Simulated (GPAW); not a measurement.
Crystal: NbRu.

```
Ru Nb
1.0
     3.00000    0.00000    0.00000
     0.00000    3.00000    0.00000
     0.00000    0.00000    3.38000
Ru Nb
1 1
Direct
  0.50000 0.50000 0.50000
  0.00000 0.00000 0.00000
```

- Program: GPAW 26.7.0
- Task: relaxation of cell and atoms
- Functional: LDA
- Potentials or basis: the program's PAW data sets (release 1.2.1) made for this functional
- Cutoff: 600 eV
- Basis: pw
- k mesh: 7 × 7 × 6
- Occupations: fermi-dirac, width 0.05 eV
- Spin: no spin polarisation

At the start: pressure -1.8 GPa; volume 15.21 Å³/atom.

Q: Where does the relaxation end?

A: Over 5 steps the energy falls by 7.1 meV/atom and the volume is 15.10 Å³/atom (-0.7 %); space group P4/mmm (No. 123, to 0.05 Å).

The path:
```
step  energy change (eV)  largest force (eV/Å)  pressure (GPa)  volume (Å³)
   1              0.0000                0.0000           -1.82        30.42
   2             -0.0036                0.0000           -0.82        30.31
   3             -0.0111                0.0000            1.87        30.01
   4             -0.0127                0.0000            1.48        30.06
   5             -0.0142                0.0000            0.07        30.21
```

Final structure:
```
CELL_PARAMETERS angstrom
3.02352 0.00000 0.00000
0.00000 3.02352 0.00000
0.00000 0.00000 3.30436
ATOMIC_POSITIONS crystal
Ru 0.50000 0.50000 0.50000
Nb 0.00000 0.00000 0.00000
```

Caveat: the real-space grid changes only in steps as the cell moves.

Run time: the LDA cell relaxation behind this (2 atoms in its input) took 1.7 min of wall time on one thread of Arm Neoverse V1. The host was shared with other jobs, which can slow a run.
